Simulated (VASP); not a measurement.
The system is MgAu3.

```
Mg Au
1.0
     4.10653    0.00000    0.00000
     0.00000    4.10653    0.00000
     0.00000    0.00000    4.10653
Mg Au
1 3
Direct
  0.00000 0.00000 0.00000
  0.50000 0.50000 0.00000
  0.50000 0.00000 0.50000
  0.00000 0.50000 0.50000
```

The cell comes from a database or a generator and needn't be the stable form of this composition.

Base run:

```yaml
Program: VASP 6.6.1
Functional: r2SCAN
Potentials_or_basis: VASP PAW PBE potentials, release 64 (Mg, Au)
Cutoff: 520 eV
k_mesh: 6 × 6 × 6
Occupations: fermi-dirac, width 0.1 eV
Spin: no spin polarisation
```

Its results: band gap on the k mesh none (metal or under the smearing width); pressure 0.0 GPa.

Q: The run is repeated on the same cell with these changes: functional from r2SCAN to BLYP; further incar settings from ALGO = Normal; EDIFF = 1e-06; NBANDS = 26 to ALGO = Fast; EDIFF = 1e-06; NBANDS = 26. What comes out?

A: Band gap on the k mesh none (metal or under the smearing width); pressure 11.3 GPa.

Caveats: the PAW data sets were made with another functional, which shifts forces and pressure a little.

Wall-clock times with 4 atoms in the input: BLYP single point, 31 s; r2SCAN single point, 64 s. They ran on one MPI rank of Intel Xeon 6975P-C (Granite Rapids). Launch command: `mpirun -np 1 vasp_std > vasp.out`. This isn't a like-for-like benchmark. The hosts were shared with other jobs.
